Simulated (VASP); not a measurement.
# BN (F-43m) in VASP: a series of runs

Runs on BN. Level: LDA. Tasks: single point.

All numbers are computed with VASP 6.6.1; they aren't measurements. Logs are shortened: lines on timing, memory, paths and dates and some standing lists are left out, and cuts for length are marked.

## (1) The undisturbed crystal

It takes space group F-43m (No. 216, cubic). Conventional cell: a = 3.626 Å, b = 3.626 Å, c = 3.626 Å, α = 90.00°, β = 90.00°, γ = 90.00°. Around N (site symmetry -43m) lie 4 B at 1.57 Å. Around B (site symmetry -43m) lie 4 N at 1.57 Å.

The cell is a database's computed one.

## (2) Single point, LDA (grid = ENCUT=350 dk=0.35 cell=2x2x2 ISMEAR=0 SIGMA=0.05 LREAL=Auto EDIFF=1e-06)

INCAR

```
SYSTEM = BN
PREC = Accurate
ENCUT = 350
EDIFF = 1E-6
ISMEAR = 0
SIGMA = 0.05
LREAL = Auto
LASPH = .True.
NELM = 120
ALGO = Fast
ISIF = 2
LWAVE = .False.
LCHARG = .False.
NBANDS = 40
```

KPOINTS

```
regular mesh
0
Gamma
  5 5 5
  0 0 0
```

POSCAR

```
BN
1.0
    0.0000000000      3.6260020000      3.6260020000
    3.6260020000      0.0000000000      3.6260020000
    3.6260020000      3.6260020000      0.0000000000
N B
8 8
Direct
    0.1250000000      0.1250000000      0.1250000000
    0.1250000000      0.1250000000      0.6250000000
    0.1250000000      0.6250000000      0.1250000000
    0.1250000000      0.6250000000      0.6250000000
    0.6250000000      0.1250000000      0.1250000000
    0.6250000000      0.1250000000      0.6250000000
    0.6250000000      0.6250000000      0.1250000000
    0.6250000000      0.6250000000      0.6250000000
    0.0000000000      0.0000000000      0.0000000000
    0.0000000000      0.0000000000      0.5000000000
    0.0000000000      0.5000000000      0.0000000000
    0.0000000000      0.5000000000      0.5000000000
    0.5000000000      0.0000000000      0.0000000000
    0.5000000000      0.0000000000      0.5000000000
    0.5000000000      0.5000000000      0.0000000000
    0.5000000000      0.5000000000      0.5000000000
```

Potentials or basis: VASP PAW LDA potentials, release 64 (N, B).

The run is started by

```bash
$ cat potpaw_LDA.64/N/POTCAR potpaw_LDA.64/B/POTCAR > POTCAR
$ mpirun -np 1 vasp_std > vasp.out
```

OUTCAR:

```text
SYSTEM = BN
   PREC = Accurate
   ENCUT = 350
   EDIFF = 1E-6
   ISMEAR = 0
   LREAL = Auto
   LASPH = .True.
   NELM = 120
   ISIF = 2

 Found     10 irreducible k-points:

 Following reciprocal coordinates:
            Coordinates               Weight
  0.000000  0.000000  0.000000      1.000000
  0.200000  0.000000  0.000000      8.000000
  0.400000  0.000000  0.000000      8.000000
  0.200000  0.200000  0.000000      6.000000
  0.400000  0.200000  0.000000     24.000000
 -0.400000  0.200000  0.000000     24.000000
   k-points           NKPTS =     10   k-points in BZ     NKDIM =     10   number of bands    NBANDS=     40
   number of dos      NEDOS =    301   number of ions     NIONS =     16
   total plane-waves  NPLWV =  32768
   dimension x,y,z NGX =    32 NGY =   32 NGZ =   32
   dimension x,y,z NGXF=    64 NGYF=   64 NGZF=   64
   ions per type =               8   8
   NGX,Y,Z   is equivalent  to a cutoff of  10.37, 10.37, 10.37 a.u.
   NGXF,Y,Z  is equivalent  to a cutoff of  20.75, 20.75, 20.75 a.u.
 SYSTEM =  BN
   PREC   = accura    normal or accurate (medium, high low for compatibility)
   ISTART =      0    job   : 0-new  1-cont  2-samecut
   ICHARG =      2    charge: 1-file 2-atom 10-const
   ISPIN  =      1    spin polarized calculation?
   LNONCOLLINEAR =      F non collinear calculations
   LSORBIT =      F    spin-orbit coupling
   LASPH  =      T    aspherical Exc in radial PAW
   ENCUT  =  350.0 eV  25.72 Ry    5.07 a.u.   7.82  7.82  7.82*2*pi/ulx,y,z
   NELM   =    120;   NELMIN=  2; NELMDL= -5     # of ELM steps
   EDIFF  = 0.1E-05   stopping-criterion for ELM
   LREAL  =      T    real-space projection
   EDIFFG = 0.1E-04   stopping-criterion for IOM
   NSW    =      0    number of steps for IOM
   IBRION =     -1    ionic relax: 0-MD 1-quasi-New 2-CG
   NFREE  =      0    steps in history (QN), initial steepest desc. (CG)
   ISIF   =      2    stress and relaxation
   ISYM   =      2    0-nonsym 1-usesym 2-fastsym
   POTIM  = 0.5000    time-step for ionic-motion
   TEBEG  =    0.0;   TEEND  =   0.0 temperature during run
   PSTRESS=    0.0 pullay stress
   NELECT =      64.0000    total number of electrons
   NUPDOWN=      -1.0000    fix difference up-down
   EMIN   =  10.00;   EMAX   =-10.00  energy-range for DOS
   EFERMI =   0.00;   METHOD = LEGACY
   ISMEAR =     0;   SIGMA  =   0.05  broadening in eV -4-tet -1-fermi 0-gaus
   EFERMI_NEDOS =   21; number of points for ismear=-14 and -15
   IALGO  =     68    algorithm
   IMIX   =      4    mixing-type and parameters
     AMIX     =   0.40;   BMIX     =  1.00
     AMIX_MAG =   1.60;   BMIX_MAG =  1.00
  volume/ion in A,a.u.               =       5.96        40.22
  Fermi-wavevector in a.u.,A,eV,Ry     =   1.433387  2.708709 27.954506  2.054598
  Thomas-Fermi vector in A             =   2.552911
   LORBIT       =      0    0 simple, 1 ext, 2 COOP (PROOUT), +10 PAW based schemes
   GGA     = CA    functional components
   LHFCALC =     F    Hartree Fock is set to
   AEXX    =    0.0000 exact exchange contribution
   IVDW    =     0    specifies the selected vdW correction
   LEPSILON=     F    determine dielectric tensor
   LRPA    =     F    only Hartree local field effects (RPA)
 non-spin polarized calculation
 RMM-DIIS sequential band-by-band and
 Gauss-broadening in eV      SIGMA  =   0.05
  energy-cutoff  :      350.00
  volume of cell :       95.35
 maximum number of plane-waves:      1430
   NGX = 15   NGY = 15   NGZ = 15

 number of electron      64.0000004 magnetization

 Free energy of the ion-electron system (eV)
  ---------------------------------------------------
  ext. energy  EPLUGINS =         0.00000000
  ---------------------------------------------------
  free energy    TOTEN  =      -155.05928626 eV

  energy without entropy =     -155.05928626  energy(sigma->0) =     -155.05928626

 E-fermi :   7.5413     XC(G=0): -13.0625

 val. band max:        7.2880531307   @ k =   0.0000   0.0000   0.0000
 cond. band min:      11.6025900824   @ k =   0.0000   0.0000   0.0000
 fundamental gap:      4.3145369517
 Fermi energy:         7.5413044073

 k-point     1 :       0.0000    0.0000    0.0000
  band No.  band energies     occupation
      1     -12.7088      2.00000
      2      -8.4778      2.00000
      3      -8.4778      2.00000
      4      -8.4778      2.00000
      5      -8.4778      2.00000
      6      -7.1181      2.00000
[... 32 lines left out ...]
     39      16.3781      0.00000
     40      16.3826      0.00000

 k-point     2 :       0.2000    0.0000    0.0000
  band No.  band energies     occupation
      1     -12.4674      2.00000
      2      -9.2732      2.00000
      3      -8.4221      2.00000
      4      -8.4221      2.00000
      5      -8.4221      2.00000
      6      -7.3601      2.00000
[... 32 lines left out ...]
     39      16.9703      0.00000
     40      17.0066      0.00000

 k-point     3 :       0.4000    0.0000    0.0000
  band No.  band energies     occupation
      1     -11.7552      2.00000
      2     -10.6267      2.00000
      3      -8.2180      2.00000
      4      -8.2180      2.00000
      5      -8.2180      2.00000
      6      -7.8323      2.00000
[... 32 lines left out ...]
     39      16.6167      0.00000
     40      17.0695      0.00000

 k-point     4 :       0.2000    0.2000    0.0000
  band No.  band energies     occupation
      1     -12.3871      2.00000
      2      -8.7040      2.00000
      3      -8.7040      2.00000
      4      -8.7040      2.00000
      5      -8.7040      2.00000
      6      -8.1705      2.00000
[... 32 lines left out ...]
     39      16.9715      0.00000
     40      17.3606      0.00000

 k-point     5 :       0.4000    0.2000    0.0000
  band No.  band energies     occupation
      1     -11.8323      2.00000
      2      -9.9895      2.00000
      3      -8.9432      2.00000
      4      -8.7500      2.00000
      5      -8.7500      2.00000
      6      -7.9686      2.00000
[... 32 lines left out ...]
     39      16.7650      0.00000
     40      17.6701      0.00000

 k-point     6 :      -0.4000    0.2000    0.0000
  band No.  band energies     occupation
      1     -11.2151      2.00000
      2     -10.8395      2.00000
      3      -9.4251      2.00000
      4      -8.4983      2.00000
      5      -8.4983      2.00000
      6      -7.5651      2.00000
[... 32 lines left out ...]
     39      16.1524      0.00000
     40      17.1875      0.00000

 [... further k-points ...]

------------------------ aborting loop because EDIFF is reached ----------------------------------------

  FORCE on cell =-STRESS in cart. coord.  units (eV):
  Direction    XX          YY          ZZ          XY          YZ          ZX
  --------------------------------------------------------------------------------------
  -------------------------------------------------------------------------------------
  Total      -18.1332434    -18.1332434    -18.1332434     -0.0000000     -0.0000000      0.0000000
  in kB     -304.6996532   -304.6996532   -304.6996532     -0.0000000     -0.0000000      0.0000000
  external PRESSURE =    -304.6996532 kB  Pullay stress =       0.0000000 kB

 VOLUME and BASIS-vectors are now :
 -----------------------------------------------------------------------------
  energy-cutoff  :      350.00
  volume of cell :       95.35
      direct lattice vectors                 reciprocal lattice vectors
     0.000000000  3.626002000  3.626002000    -0.137892919  0.137892919  0.137892919
     3.626002000  0.000000000  3.626002000     0.137892919 -0.137892919  0.137892919
     3.626002000  3.626002000  0.000000000     0.137892919  0.137892919 -0.137892919

 POSITION                                       TOTAL-FORCE (eV/Angst)
 -----------------------------------------------------------------------------------
      0.90650      0.90650      0.90650         0.000000      0.000000      0.000000
      2.71950      2.71950      0.90650         0.000000      0.000000      0.000000
      2.71950      0.90650      2.71950         0.000000      0.000000      0.000000
      4.53250      2.71950      2.71950         0.000000      0.000000      0.000000
      0.90650      2.71950      2.71950         0.000000      0.000000      0.000000
      2.71950      4.53250      2.71950         0.000000      0.000000      0.000000
[... 8 lines left out ...]
      1.81300      1.81300      3.62600        -0.000000     -0.000000     -0.000000
      3.62600      3.62600      3.62600        -0.000000     -0.000000     -0.000000
 -----------------------------------------------------------------------------------
    total drift:                                0.000006      0.000006     -0.000000

  FREE ENERGIE OF THE ION-ELECTRON SYSTEM (eV)
  ---------------------------------------------------
  free  energy   TOTEN  =      -155.0592862621 eV

  energy  without entropy=     -155.0592862621  energy(sigma->0) =     -155.05928626
```

OSZICAR:

```text
N       E                     dE             d eps       ncg     rms          rms(c)
DAV:   1     0.183167129252E+03    0.18317E+03   -0.27639E+04   800   0.115E+03
DAV:   2    -0.152578881138E+03   -0.33575E+03   -0.32560E+03  1008   0.267E+02
DAV:   3    -0.163393914428E+03   -0.10815E+02   -0.10774E+02   960   0.534E+01
DAV:   4    -0.163511941884E+03   -0.11803E+00   -0.11778E+00   960   0.558E+00
DAV:   5    -0.163514065265E+03   -0.21234E-02   -0.21228E-02   944   0.650E-01    0.183E+01
RMM:   6    -0.155917885811E+03    0.75962E+01   -0.20192E+01   805   0.197E+01    0.899E+00
RMM:   7    -0.155380112574E+03    0.53777E+00   -0.56664E+00   833   0.943E+00    0.549E+00
RMM:   8    -0.155517796518E+03   -0.13768E+00   -0.48016E+00   810   0.970E+00    0.404E+00
RMM:   9    -0.155072439703E+03    0.44536E+00   -0.80846E-01   857   0.448E+00    0.137E+00
RMM:  10    -0.155058224079E+03    0.14216E-01   -0.46508E-01   904   0.282E+00    0.238E-01
RMM:  11    -0.155059251694E+03   -0.10276E-02   -0.29736E-02   925   0.830E-01    0.111E-01
RMM:  12    -0.155060313434E+03   -0.10617E-02   -0.73917E-03   949   0.295E-01    0.205E-01
RMM:  13    -0.155059917514E+03    0.39592E-03   -0.52342E-04   930   0.103E-01    0.172E-01
RMM:  14    -0.155059275462E+03    0.64205E-03   -0.38385E-03   917   0.259E-01    0.155E-02
RMM:  15    -0.155059293361E+03   -0.17899E-04   -0.19635E-04   922   0.761E-02    0.182E-02
RMM:  16    -0.155059287019E+03    0.63418E-05   -0.17397E-05   936   0.188E-02    0.104E-02
RMM:  17    -0.155059286262E+03    0.75675E-06   -0.50940E-06   732   0.915E-03
   1 F= -.15505929E+03 E0= -.15505929E+03  d E =-.488584E-14
```

It took 66 s on 1 thread of Intel Xeon Platinum 8259CL at 2.50GHz (Skylake/Cascade Lake), shared host; peak memory 0.16 GiB.

The run converged, but a check on its numbers failed (symmetry, net force, bounds or a known fault of this set-up), so they aren't taken as properties of the crystal.

Caveat: the cutoff lies under the usual one of these potentials, so the numbers hold a large basis-set error; the pressure on the cell as given is tens of GPa; an odd mesh through Γ misses points on the zone boundary, where band edges often lie.

## (3) Single point, LDA (grid = ENCUT=500 dk=0.45 cell=2x2x2 ISMEAR=0 SIGMA=0.05 LREAL=Auto EDIFF=1e-06)

INCAR, as its differences from that of step 2:

```diff
@@ -2,3 +2,3 @@
 PREC = Accurate
-ENCUT = 350
+ENCUT = 500
 EDIFF = 1E-6
```

KPOINTS

```
regular mesh
0
Gamma
  4 4 4
  0 0 0
```

POSCAR is that of step 2.

Potentials or basis: VASP PAW LDA potentials, release 64 (N, B).

The run is started by

```bash
$ cat potpaw_LDA.64/N/POTCAR potpaw_LDA.64/B/POTCAR > POTCAR
$ mpirun -np 1 vasp_std > vasp.out
```

OUTCAR:

```text
SYSTEM = BN
   PREC = Accurate
   ENCUT = 500
   EDIFF = 1E-6
   ISMEAR = 0
   LREAL = Auto
   LASPH = .True.
   NELM = 120
   ISIF = 2

 Found      8 irreducible k-points:

 Following reciprocal coordinates:
            Coordinates               Weight
  0.000000  0.000000  0.000000      1.000000
  0.250000  0.000000  0.000000      8.000000
  0.500000  0.000000  0.000000      4.000000
  0.250000  0.250000  0.000000      6.000000
  0.500000  0.250000  0.000000     24.000000
 -0.250000  0.250000  0.000000     12.000000
   k-points           NKPTS =      8   k-points in BZ     NKDIM =      8   number of bands    NBANDS=     40
   number of dos      NEDOS =    301   number of ions     NIONS =     16
   total plane-waves  NPLWV =  64000
   dimension x,y,z NGX =    40 NGY =   40 NGZ =   40
   dimension x,y,z NGXF=    80 NGYF=   80 NGZF=   80
   ions per type =               8   8
   NGX,Y,Z   is equivalent  to a cutoff of  12.97, 12.97, 12.97 a.u.
   NGXF,Y,Z  is equivalent  to a cutoff of  25.94, 25.94, 25.94 a.u.
 SYSTEM =  BN
   PREC   = accura    normal or accurate (medium, high low for compatibility)
   ISTART =      0    job   : 0-new  1-cont  2-samecut
   ICHARG =      2    charge: 1-file 2-atom 10-const
   ISPIN  =      1    spin polarized calculation?
[... 66 lines left out ...]
      2      -8.4500      2.00000
      3      -8.4500      2.00000
      4      -8.4500      2.00000
      5      -8.4500      2.00000
      6      -7.0849      2.00000
[... 247 lines left out ...]
     39      16.7293      0.00000
     40      16.8796      0.00000

 [... further k-points ...]

------------------------ aborting loop because EDIFF is reached ----------------------------------------

  FORCE on cell =-STRESS in cart. coord.  units (eV):
  Direction    XX          YY          ZZ          XY          YZ          ZX
  --------------------------------------------------------------------------------------
  -------------------------------------------------------------------------------------
  Total       -8.0235272     -8.0235272     -8.0235272      0.0000000      0.0000000      0.0000000
  in kB     -134.8223202   -134.8223202   -134.8223202      0.0000000      0.0000000      0.0000000
  external PRESSURE =    -134.8223202 kB  Pullay stress =       0.0000000 kB

 VOLUME and BASIS-vectors are now :
 -----------------------------------------------------------------------------
  energy-cutoff  :      500.00
  volume of cell :       95.35
      direct lattice vectors                 reciprocal lattice vectors
     0.000000000  3.626002000  3.626002000    -0.137892919  0.137892919  0.137892919
     3.626002000  0.000000000  3.626002000     0.137892919 -0.137892919  0.137892919
     3.626002000  3.626002000  0.000000000     0.137892919  0.137892919 -0.137892919

 POSITION                                       TOTAL-FORCE (eV/Angst)
 -----------------------------------------------------------------------------------
      0.90650      0.90650      0.90650        -0.000000     -0.000000      0.000000
      2.71950      2.71950      0.90650        -0.000000     -0.000000      0.000000
      2.71950      0.90650      2.71950        -0.000000     -0.000000      0.000000
      4.53250      2.71950      2.71950        -0.000000     -0.000000      0.000000
      0.90650      2.71950      2.71950        -0.000000     -0.000000      0.000000
      2.71950      4.53250      2.71950        -0.000000     -0.000000      0.000000
[... 8 lines left out ...]
      1.81300      1.81300      3.62600         0.000000      0.000000     -0.000000
      3.62600      3.62600      3.62600        -0.000000      0.000000     -0.000000
 -----------------------------------------------------------------------------------
    total drift:                               -0.000001     -0.000001     -0.000001

  FREE ENERGIE OF THE ION-ELECTRON SYSTEM (eV)
  ---------------------------------------------------
  free  energy   TOTEN  =      -155.1756814426 eV

  energy  without entropy=     -155.1756814426  energy(sigma->0) =     -155.17568144
```

OSZICAR:

```text
N       E                     dE             d eps       ncg     rms          rms(c)
DAV:   1     0.250911944389E+03    0.25091E+03   -0.34418E+04   640   0.153E+03
DAV:   2    -0.150042874345E+03   -0.40095E+03   -0.38388E+03   840   0.315E+02
DAV:   3    -0.163919444899E+03   -0.13877E+02   -0.13803E+02   752   0.633E+01
DAV:   4    -0.164084703857E+03   -0.16526E+00   -0.16499E+00   776   0.694E+00
DAV:   5    -0.164087294815E+03   -0.25910E-02   -0.25896E-02   744   0.780E-01    0.183E+01
RMM:   6    -0.155984180425E+03    0.81031E+01   -0.22741E+01   645   0.211E+01    0.838E+00
RMM:   7    -0.155509102675E+03    0.47508E+00   -0.59744E+00   663   0.993E+00    0.527E+00
RMM:   8    -0.155657300989E+03   -0.14820E+00   -0.49676E+00   653   0.100E+01    0.408E+00
RMM:   9    -0.155191002768E+03    0.46630E+00   -0.79710E-01   686   0.480E+00    0.143E+00
RMM:  10    -0.155175776167E+03    0.15227E-01   -0.54432E-01   722   0.309E+00    0.312E-01
RMM:  11    -0.155175724759E+03    0.51408E-04   -0.34710E-02   735   0.939E-01    0.134E-01
RMM:  12    -0.155176563580E+03   -0.83882E-03   -0.63427E-03   761   0.286E-01    0.192E-01
RMM:  13    -0.155176548184E+03    0.15397E-04   -0.58469E-04   753   0.105E-01    0.192E-01
RMM:  14    -0.155175660711E+03    0.88747E-03   -0.38234E-03   738   0.266E-01    0.184E-02
RMM:  15    -0.155175684284E+03   -0.23573E-04   -0.16465E-04   742   0.860E-02    0.174E-02
RMM:  16    -0.155175680806E+03    0.34779E-05   -0.59381E-05   750   0.331E-02    0.338E-03
RMM:  17    -0.155175681443E+03   -0.63649E-06   -0.77805E-06   680   0.134E-02
   1 F= -.15517568E+03 E0= -.15517568E+03  d E =-.328046E-16
```

Wall time 82 s (1 thread of Intel Xeon Platinum 8259CL at 2.50GHz (Skylake/Cascade Lake), shared host); peak memory 0.19 GiB.

The run converged, but some of its settings lie outside the range that counts as converged, so its numbers aren't taken as properties of the crystal.

Results:

```yaml
Free_energy: -155.1757 eV
Pressure: -13.5 GPa
Band_gap_on_the_k_mesh: 4.33 eV
```

## (4) Single point, LDA (grid = ENCUT=600 dk=0.45 cell=2x2x2 ISMEAR=0 SIGMA=0.05 LREAL=Auto EDIFF=1e-06)

INCAR, as its differences from that of step 3:

```diff
@@ -2,3 +2,3 @@
 PREC = Accurate
-ENCUT = 500
+ENCUT = 600
 EDIFF = 1E-6
```

KPOINTS is that of step 3.

POSCAR is that of step 3.

The run is started by

```bash
$ cat potpaw_LDA.64/N/POTCAR potpaw_LDA.64/B/POTCAR > POTCAR
$ mpirun -np 1 vasp_std > vasp.out
```

Wall time 1.7 min (1 thread of Intel Xeon Platinum 8259CL at 2.50GHz (Skylake/Cascade Lake), shared host); peak memory 0.21 GiB.

The run converged, but some of its settings lie outside the range that counts as converged, so its numbers aren't taken as properties of the crystal.

What came out:

* Free energy: -155.1940 eV
* Pressure: -13.6 GPa
* Band gap on the k mesh: 4.33 eV

## (5) For comparison

An earlier run on the cell as given: functional PBEsol; potentials or basis VASP PAW PBE potentials, release 64 (N, B); cutoff 520 eV; k mesh 13 × 13 × 13; occupations fermi-dirac, width 0.05 eV; no spin polarisation.

- Pressure: -5.7 GPa
- Band gap on the k mesh: 4.34 eV, indirect (least direct gap 8.72 eV)
